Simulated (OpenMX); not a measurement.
# TaAs (I4_1md) in OpenMX: further runs

One crystal, TaAs, is run at these levels: PBE; tasks: band structure, single point, equation of state.

All numbers are computed with OpenMX 3.8.5; they aren't measurements. Logs are shortened: lines on timing, memory, paths and dates and some standing lists are left out, and cuts for length are marked.

### Step 1. The structure

It takes space group I4_1md (No. 109, tetragonal). The conventional cell has a = 3.444 Å, b = 3.444 Å, c = 11.736 Å, α = 90.00°, β = 90.00°, γ = 90.00°. Ta (site symmetry 2mm) has 6 As at 2.61 to 2.62 Å as nearest neighbours. As (site symmetry 2mm) has 6 Ta at 2.61 to 2.62 Å as nearest neighbours.

The cell is a database's computed one.

### Step 2. Band structure, PBE

TaAs.dat reads:

```
System.CurrrentDirectory             ./
System.Name                          TaAs
DATA.PATH                            ./DFT_DATA13
level.of.stdout                      1
level.of.fileout                     0
Species.Number                       2
<Definition.of.Atomic.Species
  Ta  Ta7.0-s3p2d2           Ta_PBE13
  As  As7.0-s3p2d1           As_PBE13
Definition.of.Atomic.Species>

Atoms.Number                         4
Atoms.SpeciesAndCoordinates.Unit     FRAC
<Atoms.SpeciesAndCoordinates
    1  Ta    0.4999673000    0.4999673000    0.0000000000   6.500  6.500
    2  Ta    0.2499673000    0.7499673000    0.5000000000   6.500  6.500
    3  As    0.0826321200    0.0826321200    0.0000000000   7.500  7.500
    4  As    0.8326321200    0.3326321200    0.5000000000   7.500  7.500
Atoms.SpeciesAndCoordinates>

Atoms.UnitVectors.Unit               Ang
<Atoms.UnitVectors
    -1.7218133622    1.7218133622    5.8679415361
     1.7218133622   -1.7218133622    5.8679415361
     1.7218133622    1.7218133622   -5.8679415361
Atoms.UnitVectors>

scf.XcType                           GGA-PBE
scf.SpinPolarization                 off
scf.ElectronicTemperature            580.226
scf.energycutoff                     500.0
scf.maxIter                          100
scf.EigenvalueSolver                 band
scf.Kgrid                            11 11 11
scf.Mixing.Type                      rmm-diisk
scf.Init.Mixing.Weight               0.05
scf.Min.Mixing.Weight                0.001
scf.Max.Mixing.Weight                0.3
scf.Mixing.History                   25
scf.Mixing.StartPulay                8
scf.criterion                        1.0e-8
scf.stress.tensor                    on
MD.Type                              nomd
Band.dispersion                      on
Band.Nkpath                          11
<Band.kpath
   14   0.000000  0.000000  0.000000   -0.500000  0.500000  0.000000  G X
    4  -0.500000  0.500000  0.000000   -0.500000  0.500000 -0.043050  X Y
    9  -0.500000  0.500000 -0.043050   -0.271525  0.271525 -0.271525  Y S
   11  -0.271525  0.271525 -0.271525    0.000000  0.000000  0.000000  S G
    6   0.000000  0.000000  0.000000    0.500000  0.500000 -0.500000  G Z
    9   0.500000  0.500000 -0.500000    0.271525  0.728475 -0.728475  Z S1
    4   0.271525  0.728475 -0.728475    0.000000  0.500000 -0.500000  S1 N
   10   0.000000  0.500000 -0.500000   -0.250000  0.750000 -0.250000  N P
    4  -0.250000  0.750000 -0.250000    0.043050  0.956950 -0.500000  P Y1
   13   0.043050  0.956950 -0.500000    0.500000  0.500000 -0.500000  Y1 Z
    4  -0.500000  0.500000  0.000000   -0.250000  0.750000 -0.250000  X P
Band.kpath>
```

Potentials or basis: OpenMX 2013 PBE set, Ta7.0-s3p2d2, As7.0-s3p2d1, grid cutoff 500 Ry.

Launch:

```
$ openmx TaAs.dat -nt 1 > TaAs.std
```

TaAs.out:

```text
Required cutoff energy (Ryd) for 3D-grids = 500.0000
      Used cutoff energy (Ryd) for 3D-grids = 512.5834, 512.5834, 477.3093
  Num. of grids of a-, b-, and c-axes = 45, 45, 32

  Num.Grid1.    45
  Num.Grid2.    45
  Num.Grid3.    32

  Cell_Volume =    469.585225773616 (Bohr^3)
  GridVol     =      0.007246685583 (Bohr^3)
  Cell vectors (bohr) of the grid cell (gtv)
    gtv_a = -0.072305676845,  0.072305676845,  0.246417813783
    gtv_b =  0.072305676845, -0.072305676845,  0.246417813783
    gtv_c =  0.101679858063,  0.101679858063, -0.346525050632
    |gtv_a| =  0.266791980310
    |gtv_b| =  0.266791980310
    |gtv_c| =  0.375176222311

***********************************************************

***********************************************************
                  SCF history at MD= 1
***********************************************************

   SCF=   1  NormRD=  1.000000000000  Uele= -65.526331307357
   SCF=   2  NormRD=  0.555616341424  Uele= -65.556966138913
   SCF=   3  NormRD=  0.501506086237  Uele= -65.596725978866
   SCF=   4  NormRD=  0.313294085468  Uele= -65.752204678134
   SCF=   5  NormRD=  0.213664944730  Uele= -65.867685789446
   SCF=   6  NormRD=  0.149710959660  Uele= -65.947232062799
   SCF=   7  NormRD=  0.105802399793  Uele= -66.000401687424
   SCF=   8  NormRD=  0.075032101367  Uele= -66.035490616682
   SCF=   9  NormRD=  0.002653621005  Uele= -66.106398614772
   SCF=  10  NormRD=  0.001913041055  Uele= -66.102200152569
   SCF=  11  NormRD=  0.000140588275  Uele= -66.102471525758
   SCF=  12  NormRD=  0.000208403901  Uele= -66.102380757369
   SCF=  13  NormRD=  0.000031993860  Uele= -66.102378228036
   SCF=  14  NormRD=  0.000000974108  Uele= -66.102372379380
   SCF=  15  NormRD=  0.000000298206  Uele= -66.102372133948
   SCF=  16  NormRD=  0.000000037450  Uele= -66.102372314264
   SCF=  17  NormRD=  0.000000033518  Uele= -66.102372319544

***********************************************************
        Total energy (Hartree) at MD = 1
***********************************************************

  Uele.        -66.102372319544

  Ukin.        239.615187075309
  UH0.       -4178.173577740044
  UH1.           0.010326798706
  Una.        -258.934274840857
  Unl.           8.736406797098
  Uxc0.        -36.361045120100
  Uxc1.        -36.361045120100
  Ucore.      3911.500577549575
  Uhub.          0.000000000000
  Ucs.           0.000000000000
  Uzs.           0.000000000000
  Uzo.           0.000000000000
  Uef.           0.000000000000
  UvdW           0.000000000000
  Utot.       -349.967444600414

  Note:
[... 19 lines left out ...]
  (see also PRB 72, 045121(2005) for the energy contributions)

  Chemical potential (Hartree)      -0.173835964257

***********************************************************
           Eigenvalues (Hartree) of SCF KS-eq.
***********************************************************

   Chemical Potential (Hatree) =  -0.17383596425689
   Number of States            =  56.00000000000004
   Eigenvalues
              Up-spin           Down-spin

   kloop=0
   k1=  -0.45454 k2=  -0.45455 k3=  -0.45454

    1   -2.68253578875800  -2.68253578875800
    2   -2.68248810584328  -2.68248810584328
    3   -1.50963261172705  -1.50963261172705
    4   -1.50876978286035  -1.50876978286035
    5   -1.50677337074629  -1.50677337074629
    6   -1.50628916707668  -1.50628916707668
[... 28 lines left out ...]
   35   -0.00320879088589  -0.00320879088589
   36   -0.00206370563381  -0.00206370563381
   [... 30 higher levels ...]

   kloop=1
   k1=  -0.45454 k2=  -0.45455 k3=  -0.36363

    1   -2.68246612794205  -2.68246612794205
    2   -2.68243075843431  -2.68243075843431
    3   -1.50988872031650  -1.50988872031650
    4   -1.50849709855451  -1.50849709855451
    5   -1.50725386044819  -1.50725386044819
    6   -1.50630749719421  -1.50630749719421
[... 28 lines left out ...]
   35   -0.00155887693570  -0.00155887693570
   36    0.00093799941343   0.00093799941343
   [... 30 higher levels ...]

   [... 663 further k-points ...]

   kloop=665
   k1=   0.00000 k2=  -0.00000 k3=   0.00000

    1   -2.68273427228571  -2.68273427228571
    2   -2.68236418384645  -2.68236418384645
    3   -1.50925050854979  -1.50925050854979
    4   -1.50885915853146  -1.50885915853146
    5   -1.50700996088409  -1.50700996088409
    6   -1.50630647858152  -1.50630647858152
[... 28 lines left out ...]
   35   -0.01711667972479  -0.01711667972479
   36   -0.01601456913095  -0.01601456913095
   [... 30 higher levels ...]

***********************************************************
                   Mulliken populations
***********************************************************

  Total spin moment (muB)   0.000000000

                    Up spin      Down spin     Sum           Diff
      1   Ta      6.344363659  6.344363659  12.688727318   0.000000000
      2   Ta      6.344368741  6.344368741  12.688737482   0.000000000
      3   As      7.655633137  7.655633137  15.311266275   0.000000000
      4   As      7.655634462  7.655634462  15.311268925   0.000000000

 Sum of MulP: up   =    28.00000 down          =    28.00000
              total=    56.00000 ideal(neutral)=    56.00000

  Decomposed Mulliken populations

    1   Ta          Up spin      Down spin     Sum           Diff
            multiple
  s           0    1.000025549  1.000025549   2.000051098   0.000000000
   sum over m      1.000025549  1.000025549   2.000051098   0.000000000
  s           1    0.259472541  0.259472541   0.518945081   0.000000000
   sum over m      0.259472541  0.259472541   0.518945081   0.000000000
  s           2   -0.020098121 -0.020098121  -0.040196242   0.000000000
   sum over m     -0.020098121 -0.020098121  -0.040196242   0.000000000
   sum over m+mul  1.239399969  1.239399969   2.478799938   0.000000000
  px          0    0.999958297  0.999958297   1.999916595   0.000000000
  py          0    0.999702081  0.999702081   1.999404161   0.000000000
  pz          0    0.999430840  0.999430840   1.998861680   0.000000000
   sum over m      2.999091218  2.999091218   5.998182436   0.000000000
  px          1    0.112905367  0.112905367   0.225810734   0.000000000
  py          1    0.090399724  0.090399724   0.180799448   0.000000000
  pz          1    0.105044681  0.105044681   0.210089361   0.000000000
   sum over m      0.308349772  0.308349772   0.616699543   0.000000000
   sum over m+mul  3.307440990  3.307440990   6.614881979   0.000000000
  d3z^2-r^2   0    0.409292002  0.409292002   0.818584005   0.000000000
  dx^2-y^2    0    0.378141981  0.378141981   0.756283963   0.000000000
  dxy         0    0.358386789  0.358386789   0.716773577   0.000000000
  dxz         0    0.378804800  0.378804800   0.757609600   0.000000000
  dyz         0    0.338454158  0.338454158   0.676908317   0.000000000
   sum over m      1.863079731  1.863079731   3.726159462   0.000000000
  d3z^2-r^2   1   -0.006155102 -0.006155102  -0.012310204   0.000000000
  dx^2-y^2    1   -0.007984314 -0.007984314  -0.015968627   0.000000000
  dxy         1   -0.021262939 -0.021262939  -0.042525878   0.000000000
  dxz         1   -0.009022047 -0.009022047  -0.018044094   0.000000000
  dyz         1   -0.021132628 -0.021132628  -0.042265257   0.000000000
   sum over m     -0.065557030 -0.065557030  -0.131114060   0.000000000
   sum over m+mul  1.797522701  1.797522701   3.595045401   0.000000000

    2   Ta          Up spin      Down spin     Sum           Diff
            multiple
  s           0    1.000027304  1.000027304   2.000054607   0.000000000
   sum over m      1.000027304  1.000027304   2.000054607   0.000000000
  s           1    0.259480217  0.259480217   0.518960433   0.000000000
   sum over m      0.259480217  0.259480217   0.518960433   0.000000000
  s           2   -0.020096965 -0.020096965  -0.040193930   0.000000000
   sum over m     -0.020096965 -0.020096965  -0.040193930   0.000000000
   sum over m+mul  1.239410555  1.239410555   2.478821110   0.000000000
  px          0    0.999702946  0.999702946   1.999405893   0.000000000
  py          0    0.999959330  0.999959330   1.999918659   0.000000000
  pz          0    0.999430271  0.999430271   1.998860542   0.000000000
   sum over m      2.999092547  2.999092547   5.998185095   0.000000000
  px          1    0.090395455  0.090395455   0.180790910   0.000000000
  py          1    0.112904863  0.112904863   0.225809725   0.000000000
  pz          1    0.105043284  0.105043284   0.210086568   0.000000000
   sum over m      0.308343602  0.308343602   0.616687204   0.000000000
   sum over m+mul  3.307436149  3.307436149   6.614872298   0.000000000
  d3z^2-r^2   0    0.409284590  0.409284590   0.818569181   0.000000000
  dx^2-y^2    0    0.378146091  0.378146091   0.756292183   0.000000000
  dxy         0    0.358387327  0.358387327   0.716774653   0.000000000
  dxz         0    0.338453785  0.338453785   0.676907571   0.000000000
  dyz         0    0.378803671  0.378803671   0.757607343   0.000000000
   sum over m      1.863075465  1.863075465   3.726150930   0.000000000
[... 19 lines left out ...]
  pz          0    0.577736448  0.577736448   1.155472897   0.000000000
   sum over m      1.737775219  1.737775219   3.475550439   0.000000000
  px          1    0.009782736  0.009782736   0.019565471   0.000000000
  py          1    0.006684087  0.006684087   0.013368175   0.000000000
  pz          1    0.006492602  0.006492602   0.012985205   0.000000000
   sum over m      0.022959425  0.022959425   0.045918851   0.000000000
   sum over m+mul  1.760734645  1.760734645   3.521469289   0.000000000
  d3z^2-r^2   0    0.999616211  0.999616211   1.999232421   0.000000000
  dx^2-y^2    0    0.999611250  0.999611250   1.999222500   0.000000000
  dxy         0    0.999363505  0.999363505   1.998727010   0.000000000
  dxz         0    0.999346612  0.999346612   1.998693223   0.000000000
  dyz         0    0.999725115  0.999725115   1.999450230   0.000000000
   sum over m      4.997662692  4.997662692   9.995325385   0.000000000
   sum over m+mul  4.997662692  4.997662692   9.995325385   0.000000000

    4   As          Up spin      Down spin     Sum           Diff
            multiple
  s           0    0.879952778  0.879952778   1.759905556   0.000000000
   sum over m      0.879952778  0.879952778   1.759905556   0.000000000
  s           1    0.013168561  0.013168561   0.026337123   0.000000000
   sum over m      0.013168561  0.013168561   0.026337123   0.000000000
  s           2    0.004116146  0.004116146   0.008232292   0.000000000
   sum over m      0.004116146  0.004116146   0.008232292   0.000000000
   sum over m+mul  0.897237486  0.897237486   1.794474971   0.000000000
  px          0    0.590907773  0.590907773   1.181815546   0.000000000
  py          0    0.569132753  0.569132753   1.138265506   0.000000000
  pz          0    0.577736510  0.577736510   1.155473020   0.000000000
   sum over m      1.737777036  1.737777036   3.475554072   0.000000000
  px          1    0.006680750  0.006680750   0.013361500   0.000000000
  py          1    0.009785084  0.009785084   0.019570168   0.000000000
  pz          1    0.006492078  0.006492078   0.012984155   0.000000000
   sum over m      0.022957912  0.022957912   0.045915823   0.000000000
   sum over m+mul  1.760734948  1.760734948   3.521469895   0.000000000
  d3z^2-r^2   0    0.999616326  0.999616326   1.999232653   0.000000000
  dx^2-y^2    0    0.999610543  0.999610543   1.999221085   0.000000000
  dxy         0    0.999363527  0.999363527   1.998727055   0.000000000
  dxz         0    0.999724577  0.999724577   1.999449154   0.000000000
  dyz         0    0.999347056  0.999347056   1.998694111   0.000000000
   sum over m      4.997662029  4.997662029   9.995324058   0.000000000
   sum over m+mul  4.997662029  4.997662029   9.995324058   0.000000000

***********************************************************
       xyz-coordinates (Ang) and forces (Hartree/Bohr)
***********************************************************

<coordinates.forces
  4
    1    Ta    -0.00000   0.00000   5.86756   0.000728490750  0.000547751912  0.003553836438
    2    Ta     1.72181   0.00000   2.93359   0.000592115054  0.000686158505  0.003571435351
    3    As     0.00000  -0.00000   0.96976  -0.002920439681 -0.003456571947 -0.002319942766
    4    As     0.00000   1.72181   3.90373  -0.001903587509 -0.002339389413 -0.002814361590
coordinates.forces>

***********************************************************
       Fractional coordinates of the final structure
***********************************************************

     1     Ta     0.49996730000000   0.49996730000000   0.00000000000000
     2     Ta     0.24996730000000   0.74996730000000   0.50000000000000
     3     As     0.08263212000000   0.08263212000000   0.00000000000000
     4     As     0.83263212000000   0.33263212000000   0.50000000000000
```

Run time: 4.2 min. Hardware: 1 thread of Arm Neoverse V1, shared host; peak memory 0.72 GiB.

What came out:

```yaml
Pressure: 13.8 GPa
Band_gap_along_the_path: none (metal or under the smearing width)
Mulliken_charges: Ta +0.31; As -0.31 e
```

Levels at the corners of the path, in eV from the Fermi level:
```
point  band 25  band 26  band 27  band 28  band 29  band 30  band 31  band 32
    Γ    -2.52    -2.18    -1.98    -1.98     0.87     1.42     2.44     3.02
    X    -3.62    -3.60    -1.28    -1.27     2.56     2.56     2.90     2.93
    Y    -3.59    -3.58    -1.29    -1.28     2.45     2.45     2.88     2.90
    S    -2.77    -2.71    -1.86    -0.08    -0.02     1.73     1.95     2.59
    Γ    -2.52    -2.18    -1.98    -1.98     0.87     1.42     2.44     3.02
    Z    -2.94    -2.94    -1.36    -1.36     1.13     1.13     2.24     2.24
   S1    -2.77    -2.71    -1.86    -0.08    -0.02     1.73     1.95     2.59
    N    -2.77    -2.62    -1.64    -0.48     0.16     1.46     2.12     2.45
    P    -3.62    -3.61    -1.27    -1.27     2.57     2.57     2.89     2.91
   Y1    -3.59    -3.59    -1.28    -1.28     2.45     2.45     2.88     2.88
  Z|X    -2.94    -2.94    -1.36    -1.36     1.13     1.13     2.24     2.24
    P    -3.62    -3.61    -1.27    -1.27     2.57     2.57     2.89     2.91
```

Caveat: the basis has few d functions beyond the semicore shells, which can make volumes several per cent too large; Mulliken charges move with the basis; the real-space grid is too coarse here: the forces don't sum to zero and aren't listed, and the energy moves when atoms move against the grid; spin-orbit coupling is left out, which moves the levels of the heavy elements; the basis of atomic orbitals isn't converged, which shifts pressures, moduli and gaps.

### Step 3. Single point, PBE, 17.40 Å³/atom

Edit TaAs.dat of step 2 so:

```diff
@@ -41,18 +41,2 @@
 scf.criterion                        1.0e-8
-scf.stress.tensor                    on
 MD.Type                              nomd
-Band.dispersion                      on
-Band.Nkpath                          11
-<Band.kpath
-   14   0.000000  0.000000  0.000000   -0.500000  0.500000  0.000000  G X
-    4  -0.500000  0.500000  0.000000   -0.500000  0.500000 -0.043050  X Y
-    9  -0.500000  0.500000 -0.043050   -0.271525  0.271525 -0.271525  Y S
-   11  -0.271525  0.271525 -0.271525    0.000000  0.000000  0.000000  S G
-    6   0.000000  0.000000  0.000000    0.500000  0.500000 -0.500000  G Z
-    9   0.500000  0.500000 -0.500000    0.271525  0.728475 -0.728475  Z S1
-    4   0.271525  0.728475 -0.728475    0.000000  0.500000 -0.500000  S1 N
-   10   0.000000  0.500000 -0.500000   -0.250000  0.750000 -0.250000  N P
-    4  -0.250000  0.750000 -0.250000    0.043050  0.956950 -0.500000  P Y1
-   13   0.043050  0.956950 -0.500000    0.500000  0.500000 -0.500000  Y1 Z
-    4  -0.500000  0.500000  0.000000   -0.250000  0.750000 -0.250000  X P
-Band.kpath>
```

Potentials or basis: OpenMX 2013 PBE set, Ta7.0-s3p2d2, As7.0-s3p2d1, fixed grid of 45 × 45 × 32 points.

Launch:

```
$ openmx TaAs.dat -nt 1 > TaAs.std
```

Wall time 4 min (1 thread of Arm Neoverse V1, shared host); peak memory 0.72 GiB.

It converged, with:

```
Free energy            : -9523.1030 eV
Band gap on the k mesh : none (metal or under the smearing width)
Mulliken charges       : Ta +0.31; As -0.31 e
```

Caveat: the basis has few d functions beyond the semicore shells, which can make volumes several per cent too large; Mulliken charges move with the basis; the real-space grid is too coarse here: the forces don't sum to zero and aren't listed, and the energy moves when atoms move against the grid; the basis of atomic orbitals isn't converged, which shifts pressures, moduli and gaps.

### Step 4. Single point, PBE, 17.05 Å³/atom (volume scaled by 0.98)

Edit TaAs.dat of step 3 so:

```diff
@@ -22,5 +22,5 @@
 <Atoms.UnitVectors
-    -1.7218133622    1.7218133622    5.8679415361
-     1.7218133622   -1.7218133622    5.8679415361
-     1.7218133622    1.7218133622   -5.8679415361
+    -1.7102572196    1.7102572196    5.8285581915
+     1.7102572196   -1.7102572196    5.8285581915
+     1.7102572196    1.7102572196   -5.8285581915
 Atoms.UnitVectors>
@@ -30,3 +30,2 @@
 scf.ElectronicTemperature            580.226
-scf.energycutoff                     500.0
 scf.maxIter                          100
@@ -42 +41,3 @@
 MD.Type                              nomd
+scf.Ngrid                            45 45 32
+scf.energycutoff                     500.0
```

Launch:

```
$ openmx TaAs.dat -nt 1 > TaAs.std
```

Run time: 4 min. Hardware: 1 thread of Arm Neoverse V1, shared host; peak memory 0.73 GiB.

It converged, with:

- Free energy: -9522.9653 eV
- Band gap on the k mesh: none (metal or under the smearing width)
- Mulliken charges: Ta +0.31; As -0.31 e

Caveat: the basis has few d functions beyond the semicore shells, which can make volumes several per cent too large; Mulliken charges move with the basis; the real-space grid is too coarse here: the forces don't sum to zero and aren't listed, and the energy moves when atoms move against the grid; the basis of atomic orbitals isn't converged, which shifts pressures, moduli and gaps.

(Continued in part 2 of 2.)
